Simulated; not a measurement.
## PdPt under changes of volume

One of the cells (15.117 Å³/atom); the others are scaled copies at fixed shape and fractional positions:

```
Pt Pd
1.0
     1.38340    0.79871    4.56037
    -1.38340    0.79871    4.56037
     0.00000   -1.59741    4.56037
Pt Pd
1 1
Direct
  0.50000 0.50000 0.50000
  0.00000 0.00000 0.00000
```

The cell comes from a database or a generator and needn't be the stable form of this composition.

| Property | Result |
| --- | --- |
| Program | unnamed code |
| Functional | PBEsol |
| Potentials or basis | all-electron LAPW, scalar-relativistic |
| Cutoff | 292 eV (chosen from the basis error) |
| Basis error allowed | 0.0005 eV/atom |
| k mesh | 11 × 11 × 11 |
| Occupations | fermi-dirac, width 0.05 eV |
| Spin | no spin polarisation |

```csv
volume (Å³/atom),energy over the lowest point (meV/atom),pressure (GPa)
14.210,15.31,10.1
14.512,2.34,4.1
14.814,0.00,-1.2
15.117,?,?
15.419,22.17,-9.9
15.721,44.45,-13.4
16.024,72.89,-16.4
```

Q: What does the run at 15.117 Å³/atom give?

A: Energy over the lowest point 7.00 meV/atom; pressure -5.8 GPa.

Worked out: A Birch-Murnaghan fit of order 3 (a polynomial in V^(-2/3)) to the other rows has its minimum at 14.73 Å³/atom with B0 = V·E''(V) = 250 GPa and B' = 5.6 at fixed shape and positions, which overstates the stiffness. It gives 7.04 meV/atom at 15.117 Å³/atom, against the run's 7.00, and -dE/dV = -6.0 GPa, against -5.8.

Energies are extrapolated to zero smearing.

Time and hardware: 7 timed runs behind this (PBEsol single point; inputs of 2 atoms) took 80 to 96 s of wall time each (median 87 s), on one thread of AMD EPYC 7R43 (Zen 3). Launch command: `dft run input.yaml --threads 1 --pin off --max-ram 3072MiB --backend cpu --events-out ev --progress --plain --runs-dir out`. The hosts were shared, so the times are rough. The program was a development build.
